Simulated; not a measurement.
# WO3: field gradients as cell or settings change, part 2 of 4

Aim: follow the field gradients at the nuclei of WO3 through further changes. The cell is a deposited structure from the Crystallography Open Database (COD). Its positions were relaxed in an earlier run. Planned: z stretched by -3 %, ions relaxed; z stretched by -2 %, ions relaxed; z stretched by -1 %, ions relaxed; z stretched by +1 %, ions relaxed.

DFT, PBE, plane-wave PAW, default files, scalar-relativistic, frozen cores. Earlier steps stand in the parts before.

## (3) Z stretched by -2 %, ions relaxed

input.yaml reads:

```yaml
crystal:
  lattice:
    - [7.298, 0.0, 0.0]
    - [-3.649, 6.3202533968, 0.0]
    - [0.0, 0.0, 3.82102]
  atoms:
    - { symbol: W, position: [0.5, 0.0, 0.0] }
    - { symbol: W, position: [0.5, 0.5, 0.0] }
    - { symbol: W, position: [0.0, 0.5, 0.0] }
    - { symbol: O, position: [0.5, 0.0, 0.5] }
    - { symbol: O, position: [0.5, 0.5, 0.5] }
    - { symbol: O, position: [0.0, 0.5, 0.5] }
    - { symbol: O, position: [0.2115677229, 0.4231354459, 0.0] }
    - { symbol: O, position: [0.7884322771, 0.2115677229, 0.0] }
    - { symbol: O, position: [0.5768645541, 0.7884322771, 0.0] }
    - { symbol: O, position: [0.7884322771, 0.5768645541, 0.0] }
    - { symbol: O, position: [0.2115677229, 0.7884322771, 0.0] }
    - { symbol: O, position: [0.4231354459, 0.2115677229, 0.0] }
kpoints:
  mp_grid: { grid: [5, 5, 8] }
scf:
  occupations: { method: fermi_dirac, width: 0.02 }
hamiltonian:
  xc: pbe
  pseudopotentials: { kind: paw, frozen_core: stored }
output:
  forces: true
  stress: true
  populations: true
  efg: { quadrupole_moments_barn: { O: -0.02558 } }
relax:
  f_tol: 0.02
  max_steps: 60
```

Started as:

```sh
$ dft run input.yaml --threads 4 --pin off --max-ram 8192MiB --backend cpu --events-out ev --progress --plain --runs-dir out
```

Output:

```text
Warning: output.stress: scf.convergence.dr2_threshold = 1e-7 eV (the SCF's general default) is looser than the 1.2e-9 eV advised for a printed stress (1e-10 eV for each atom of the cell: 12). What an SCF threshold leaves in a stress goes as its square root, and in the free energy as the threshold itself, and one threshold admits the most on a small cell: of the crystals measured, under no hybrid functional and no lock of the moments, on runs that ended without the residual-converged pass, on stresses that held no estimate of that error, the worst erred by over 100 MPa in a component at 1e-7 eV an atom and by under 5 at 1e-10. Every solve of this run answers to scf.convergence.dr2_threshold, and the tensor of one is reported: a single SCF on the reported geometry and on this run's grids (its basis.xc_grid and basis.ecutrho_ratio typed), with scf.convergence.dr2_threshold at 1.2e-9 eV or tighter, prints it and tightens no other solve. Else set scf.convergence.dr2_threshold to 1.2e-9 eV or tighter. The threshold is an SCF's pass mark: one that does not reach it within its budget of iterations ends unconverged, or closes short of it on a stop that the run arms, and scf.convergence.dr2_threshold's page says what that costs each kind of run
Warning: RAYON_NUM_THREADS=4 ignored (pool sized by the plan → 4); use --threads N
W: output.efg is read without spin–orbit coupling, which moves field gradients at and beside such atoms by some per cent and up to a factor of two; PAW files take it under magnetization.noncollinear and magnetization.spin_orbit
Engine: dft, x86_64-unknown-linux-gnu
Pseudopotentials: kind: paw
Pseudopotential: W, paw, valence charge 14, recommended cutoff 420 eV (normal), W.paw
Pseudopotential: O, paw, valence charge 6, recommended cutoff 420 eV (normal), O.paw
Functional definition: PBE
  parameter kappa = 0.804
  parameter beta = 0.06672455060314922
  exchange = pbe_x(kappa = kappa, mu = beta*pi^2/3)
  correlation = pbe_c(beta = beta)
Crystal: 12 atoms, lattice volume = 176.245 Å³
Basis set: ecut = 420 eV, 3481 PW (Γ), exchange–correlation on 100×100×54 points (8 copies of the dense FFT grid, shifted against one another)
Bands: 60, of which v1, the nominal top of the filled ones, is band 48 counted from 1 (47 counted from 0)
Symmetry: 24 space group operations
Space group: P6/mmm (ITA 191), of the structure as read, at distance tolerance 5.6e-5 Å
k-points: 25 of 200
Non-local potential: W, projectors of the file, l = 0: 3, l = 1: 2, l = 2: 2, l = 3: 1
Non-local potential: O, projectors of the file, l = 0: 2, l = 1: 2, l = 2: 1
PAW form: soft (Blöchl's): semilocal exchange-correlation on the pseudo side does not see the compensation charge
PAW one-centre angular grid: W, 590 points (default); XC on 64 Gauss nodes
PAW one-centre angular grid: O, 110 points (default); XC on 64 Gauss nodes
Initial density: superposition of atomic densities (neutral atoms: chi_scale 0, normalization atom), corrected by the library's trained network
Initial wavefunctions: pseudopotential atomic-orbital guess
Functional: x = pbe(κ = 0.804, μ = 0.2195149727645171), c = pbe(β = 0.06672455060314922)
SCF iter   1: F=—  HF=-36264.560812 eV  |F-HF|=—  |Δ(HF+E_count)|=         —  Δρ=2.90e-3  dr2=5.24e-3  ethr=1.77e-3  ⟨swp⟩=6.0  Hψ=5645  notcnv=0  defer=28
preconditioner: auto → Resta (q_TF=auto, 2.466 Å⁻¹)  ε∞=5.3  [insulator: Δε(μ)=0.684 eV  Ē_g=11.412 eV  σ=0.020 eV  W_gap=1.00  n_scr=44 (ndim 8)  ℏωp=23.7 eV  f_vac=0.254  D(μ)=0.00/eV (n_scr^D=0)  ε∞_Penn≈5.3  vacuum switching on, ρ_ref=9.4e-3 e/Å³]
SCF iter   2: F=—  HF=-36264.560162 eV  |F-HF|=—  |Δ(HF+E_count)|=   6.50e-4  Δρ=1.55e-3  dr2=1.25e-3  ethr=5.46e-6  ⟨swp⟩=2.2  Hψ=3206  notcnv=0  defer=75
SCF iter   3: F=—  HF=-36264.560560 eV  |F-HF|=—  |Δ(HF+E_count)|=   3.98e-4  Δρ=7.23e-4  dr2=3.67e-4  ethr=1.30e-6  ⟨swp⟩=2.0  Hψ=2118  notcnv=0  defer=75
SCF iter   4: F=—  HF=-36264.560697 eV  |F-HF|=—  |Δ(HF+E_count)|=   1.37e-4  Δρ=9.23e-5  dr2=1.28e-5  ethr=3.82e-7  ⟨swp⟩=2.0  Hψ=1979  notcnv=0  defer=75
iter 5 did not close the SCF: its close was put off for the readings that it lacked (scf_convergence_deferred on its scf_iter line)
SCF iter   5: F=-36264.560708 eV  HF=-36264.560706 eV  |F-HF|=2.21e-6  |Δ(HF+E_count)|=   8.53e-6  Δρ=5.04e-5  dr2=4.83e-6  ethr=1.33e-8  ⟨swp⟩=2.2  Hψ=2155  notcnv=0  defer=75
SCF iter   6: F=-36264.560708 eV  HF=-36264.560710 eV  |F-HF|=2.16e-6  |Δ(HF+E_count)|=   4.36e-6  Δρ=4.86e-5  dr2=2.76e-6  ethr=5.03e-9  ⟨swp⟩=2.9  Hψ=5209  notcnv=0
SCF 1 converged in 6 iterations: F = -36264.560708 eV  dr2 = 2.76e-6
relax step   1: F+E_penalty+E_count = -36264.56070797 eV  Δ(F+E_penalty+E_count) = +0.000e0 eV  max|allowed force component| = 3.706e-2 eV/Å  Δτ_max = 0.0000 Å  (6 SCF iters, dr2 threshold 1.00e-5 eV, accepted)
Initial density: handed on by an earlier stage of this run
Initial wavefunctions: those handed on with the density
iter 1 solved again at ethr=9.25e-8 eV; its pass at ethr=3.10e-3 eV (dr2=8.88e-5 eV) is discarded
SCF iter   1: F=—  HF=-36264.562063 eV  |F-HF|=—  |Δ(HF+E_count)|=         —  Δρ=2.40e-4  dr2=9.77e-5  ethr=9.25e-8  ⟨swp⟩=2.0  Hψ=4164  notcnv=0  defer=75
preconditioner: auto → Resta (q_TF=auto, 2.466 Å⁻¹)  ε∞=5.3  [insulator: Δε(μ)=0.685 eV  Ē_g=11.405 eV  σ=0.020 eV  W_gap=1.00  n_scr=44 (ndim 8)  ℏωp=23.7 eV  f_vac=0.250  D(μ)=0.00/eV (n_scr^D=0)  ε∞_Penn≈5.3  vacuum switching on, ρ_ref=9.4e-3 e/Å³]
SCF iter   2: F=—  HF=-36264.561018 eV  |F-HF|=—  |Δ(HF+E_count)|=   1.05e-3  Δρ=1.08e-4  dr2=2.60e-5  ethr=9.25e-8  ⟨swp⟩=2.0  Hψ=1982  notcnv=0  defer=75
SCF iter   3: F=—  HF=-36264.561010 eV  |F-HF|=—  |Δ(HF+E_count)|=   7.88e-6  Δρ=4.97e-5  dr2=4.01e-6  ethr=2.71e-8  ⟨swp⟩=2.0  Hψ=2094  notcnv=0  defer=75
SCF iter   4: F=—  HF=-36264.561009 eV  |F-HF|=—  |Δ(HF+E_count)|=   7.59e-7  Δρ=1.38e-5  dr2=2.65e-7  ethr=4.18e-9  ⟨swp⟩=2.0  Hψ=2309  notcnv=0  defer=75
SCF iter   5: F=-36264.561009 eV  HF=-36264.561009 eV  |F-HF|=2.21e-9  |Δ(HF+E_count)|=  4.37e-10  Δρ=2.70e-6  dr2=2.12e-8  ethr=1.04e-10  ⟨swp⟩=5.0  Hψ=5297  notcnv=0
SCF 2 converged in 5 iterations: F = -36264.561009 eV  dr2 = 2.12e-8
relax step   2: F+E_penalty+E_count = -36264.56100941 eV  Δ(F+E_penalty+E_count) = -3.014e-4 eV  max|allowed force component| = 1.217e-3 eV/Å  Δτ_max = 0.0026 Å  (5 SCF iters, accepted)
NSCF: frozen V_eff on 25 k-points
the band table was solved once a step of the walk had ended and its energy, with any forces and stress, was formed, with the checks that follow a solve (6831 applications of the Hamiltonian). They found nothing against the state; the energy, forces and stress were not computed again (output.eigenvalues in the input reference)
SCF converged after 5 iterations
Free energy (F): -36264.561009 eV
Harris-Foulkes:  -36264.561009 eV  (|F-HF|=2.21e-9)
Internal energy: -36264.561009 eV  (E = F + TS)
E sigma→0 (E₀):  -36264.561009 eV
Fermi energy:    5.552779 eV
--- Per-component energies (eV) ---
  E_band       = -1136.813777
  E_kinetic    = 2917.367182
  E_local      = -10001.769982  (includes V_loc(G=0)·N_el)
  E_nonlocal   = 423.250414
  E_hartree    = 3884.879557
  E_xc         = -1457.753481
  E_vxc        = -1553.507792  (∫ρ·V_xc dr)
  E_paw        = -27107.211014  (= ΣΔE_a)
  E_vpaw       = -691.945617  (= ΣTr[D̂ρ^β])
  E_aug_tail   = 0.022140  (compensation charges beyond the density's cutoff)
  E_ewald      = -4923.345825
  E_smearing   = -0.000000  (= −TS)
  E_closure    = -0.000000  (closes the sum)
  Σ components = -36264.561009   (vs F -36264.561009, Δ=0.00e0)
--- Forces (eV/Å), atoms counted from 1 ---
  atom   1  W     -0.00000000     0.00000000     0.00000000
  atom   2  W      0.00000000    -0.00000000     0.00000000
  atom   3  W     -0.00000000     0.00000000     0.00000000
  atom   4  O      0.00000000     0.00000000     0.00000000
  atom   5  O     -0.00000000     0.00000000     0.00000000
  atom   6  O      0.00000000     0.00000000     0.00000000
  atom   7  O      0.00000000    -0.00121737    -0.00000000
  atom   8  O      0.00105427    -0.00060868     0.00000000
  atom   9  O      0.00105427     0.00060868    -0.00000000
  atom  10  O      0.00000000     0.00121737     0.00000000
  atom  11  O     -0.00105427     0.00060868    -0.00000000
  atom  12  O     -0.00105427    -0.00060868     0.00000000
  max |Σ_I F_I| component: 1.30e-18 eV/Å
--- Stress (GPa, compression-positive) ---
        9.684036       0.000000       0.000000
        0.000000       9.684036       0.000000
        0.000000       0.000000       2.046185
  P = ⅓ Tr σ = 7.1381 GPa (71.381 kbar)
--- PAW observables at the nuclei: V_zz in 10²¹ V/m², potentials from the cell's mean, atoms counted from 1 ---
  atom   1  W  V_zz =    -7.679543   η = 0.9249   by run symmetry: allowed
            electrostatic potential = -14798.734548 V   contact ρ = none
  atom   2  W  V_zz =    -7.679543   η = 0.9249   by run symmetry: allowed
            electrostatic potential = -14798.734548 V   contact ρ = none
  atom   3  W  V_zz =    -7.679543   η = 0.9249   by run symmetry: allowed
            electrostatic potential = -14798.734548 V   contact ρ = none
  atom   4  O  V_zz =    +3.529973   η = 0.0386   by run symmetry: allowed   C_q = -2.1834 MHz
            electrostatic potential = -622.328262 V   contact ρ = none
  atom   5  O  V_zz =    +3.529973   η = 0.0386   by run symmetry: allowed   C_q = -2.1834 MHz
            electrostatic potential = -622.328262 V   contact ρ = none
  atom   6  O  V_zz =    +3.529973   η = 0.0386   by run symmetry: allowed   C_q = -2.1834 MHz
            electrostatic potential = -622.328262 V   contact ρ = none
  atom   7  O  V_zz =    +2.238430   η = 0.3550   by run symmetry: allowed   C_q = -1.3845 MHz
            electrostatic potential = -622.244194 V   contact ρ = none
  atom   8  O  V_zz =    +2.238430   η = 0.3550   by run symmetry: allowed   C_q = -1.3845 MHz
            electrostatic potential = -622.244194 V   contact ρ = none
  atom   9  O  V_zz =    +2.238430   η = 0.3550   by run symmetry: allowed   C_q = -1.3845 MHz
            electrostatic potential = -622.244194 V   contact ρ = none
  atom  10  O  V_zz =    +2.238430   η = 0.3550   by run symmetry: allowed   C_q = -1.3845 MHz
            electrostatic potential = -622.244194 V   contact ρ = none
  atom  11  O  V_zz =    +2.238430   η = 0.3550   by run symmetry: allowed   C_q = -1.3845 MHz
            electrostatic potential = -622.244194 V   contact ρ = none
  atom  12  O  V_zz =    +2.238430   η = 0.3550   by run symmetry: allowed   C_q = -1.3845 MHz
            electrostatic potential = -622.244194 V   contact ρ = none
--- Band table (eV; the first three rows and the last of 25) ---
  k-point 0: bands = ["-69.5027", "-69.5010", "-69.5010", "-33.8556", "-33.8413", "-33.8413", "-33.7606", "-33.7197", "-33.7197", "-33.7117", "-33.7037", "-33.7037", "-13.3863", "-12.8707", "-12.8707", "-12.4551", "-12.4551", "-12.4326", "-11.3167", "-11.2485", "-11.2485", "-1.8805", "-1.7180", "-1.7180", "-0.5377", "1.3897", "1.5767", "1.5767", "2.0332", "2.2724", "2.3549", "2.4154", "2.4154", "2.7158", "2.7158", "2.7616", "2.7616", "3.3862", "3.3862", "3.6541", "3.9225", "3.9225", "4.0282", "4.0282", "4.1513", "4.1568", "4.2165", "4.2165", "5.8787", "5.9908", "5.9908", "7.6967", "7.6967", "9.3211", "9.4481", "9.4481", "9.7098", "11.4164", "11.5234", "11.5234"]
  k-point 1: bands = ["-69.5027", "-69.5010", "-69.5010", "-33.8551", "-33.8407", "-33.8407", "-33.7600", "-33.7221", "-33.7192", "-33.7192", "-33.7139", "-33.7139", "-13.3362", "-12.8254", "-12.8254", "-12.3169", "-12.3169", "-12.3004", "-11.3115", "-11.2437", "-11.2437", "-1.8787", "-1.7167", "-1.7167", "-0.5255", "0.8696", "1.1259", "1.1259", "1.5709", "2.0484", "2.0484", "2.2427", "2.3974", "2.3974", "2.6301", "2.7343", "2.7343", "3.6185", "3.6185", "3.6360", "3.6367", "3.8284", "3.8284", "3.8778", "3.8778", "3.9459", "4.0122", "4.0122", "6.6119", "6.6972", "6.6972", "7.7027", "7.7027", "9.4480", "9.5704", "9.5704", "9.8742", "11.9093", "12.0991", "12.0991"]
  k-point 2: bands = ["-69.5026", "-69.5009", "-69.5009", "-33.8537", "-33.8394", "-33.8394", "-33.7588", "-33.7471", "-33.7387", "-33.7387", "-33.7179", "-33.7179", "-13.2492", "-12.7733", "-12.7733", "-11.9090", "-11.8858", "-11.8858", "-11.2991", "-11.2321", "-11.2321", "-1.8744", "-1.7180", "-1.7180", "-0.4968", "0.1570", "0.2362", "0.4460", "0.4460", "0.4480", "0.4480", "2.1175", "2.2595", "2.2595", "2.7470", "2.7470", "2.8118", "3.0091", "3.0524", "3.0657", "3.0657", "3.6174", "3.6174", "3.9948", "3.9948", "4.5499", "4.5867", "4.5867", "7.7146", "7.7146", "7.8386", "7.9034", "7.9034", "9.8446", "9.9529", "9.9529", "10.0110", "12.5884", "12.6170", "12.6170"]
  k-point 24: bands = ["-69.5018", "-69.5015", "-69.5008", "-33.8312", "-33.8088", "-33.8019", "-33.7789", "-33.7787", "-33.7769", "-33.7734", "-33.7665", "-33.7308", "-12.8256", "-12.4985", "-12.2626", "-11.9167", "-11.8258", "-11.4246", "-11.1426", "-11.1266", "-11.0953", "-1.7347", "-1.6924", "-1.6891", "-1.3042", "-0.4326", "-0.2339", "-0.1985", "0.1611", "0.1650", "0.3705", "0.6791", "0.7967", "0.8010", "1.0703", "1.1263", "1.4287", "2.2505", "2.3464", "3.5704", "3.7821", "4.1803", "4.2249", "4.3880", "4.4487", "4.7661", "4.8730", "5.0929", "7.8692", "9.0661", "9.3993", "9.4591", "9.6218", "9.7216", "10.0582", "10.1426", "10.5392", "13.3506", "14.4045", "14.6414"]
--- Relaxed structure (2 steps of the walk, 2 accepted, 0 SCFs on fresh bases) ---
  F+E_penalty+E_count = -36264.56100941 eV   max|allowed force component| = 1.217e-3 eV/Å
  atoms:
    - { symbol: W, position: [0.5, -1.2696813874052117e-36, -1.3125925966125346e-37] }
    - { symbol: W, position: [0.5, 0.49999999999999994, -1.3331018559346054e-37] }
    - { symbol: W, position: [-2.7755575615628914e-17, 0.49999999999999994, -1.3125925966125346e-37] }
    - { symbol: O, position: [0.5, -1.2696813874052117e-36, 0.5] }
    - { symbol: O, position: [0.5, 0.49999999999999994, 0.5] }
    - { symbol: O, position: [-2.7755575615628914e-17, 0.49999999999999994, 0.5] }
    - { symbol: O, position: [0.21136104265464725, 0.4227220853092945, -1.2651534187723825e-20] }
    - { symbol: O, position: [0.7886389573453528, 0.21136104265464725, -6.325767093861923e-21] }
    - { symbol: O, position: [0.5772779146907056, 0.7886389573453527, 6.3257670938619e-21] }
    - { symbol: O, position: [0.7886389573453527, 0.5772779146907054, 1.2651534187723827e-20] }
    - { symbol: O, position: [0.21136104265464722, 0.7886389573453527, 6.325767093861922e-21] }
    - { symbol: O, position: [0.4227220853092945, 0.21136104265464725, -6.3257670938619e-21] }
--- Löwdin populations: 12 sites ---
  site symbol       q [e]
     0      W     12.1023
     1      W     12.1023
     2      W     12.1023
     3      O      6.5994
     4      O      6.5994
     5      O      6.5994
     6      O      6.5728
     7      O      6.5728
     8      O      6.5728
     9      O      6.5728
    10      O      6.5728
    11      O      6.5728
  spilling = 0.004774 (of n_electrons = 96.000000)
```

Wall time 6.2 s (4 threads of Intel Xeon Platinum 8488C (Sapphire Rapids), shared host); peak memory 0.69 GiB.

Relaxation path:

```tsv
step	energy change (eV)	largest force component (eV/Å)
1	0.0000	0.037
2	-0.0003	0.001
```

Atom 9 and its like (O) moved farthest, 0.003 Å; the mean move was 0.001 Å.

At the end: gap on the mesh 0.69 eV, largest force 0.001 eV/Å, pressure 7.1 GPa.

Beside the values of step 2 (V_zz in 10²¹ V/m²):

```tsv
site	atoms	V_zz, step 2	V_zz, step 3	η, step 2	η, step 3
W	1, 2, 3	-4.37	-7.68	0.48	0.92
O4	4, 5, 6	2.98	3.53	0.06	0.04
O7	7, 8, 9, …	2.29	2.24	0.45	0.36
```

The sizes of the gradients above 0.15 moved by 19 % in the median, 76 % at the site that moves most (small gradients counted from 0.15; W, -4.37 to -7.68). With rigid cores the core electrons don't respond to the crystal's field.

(Part 2 of 4 ends here.)
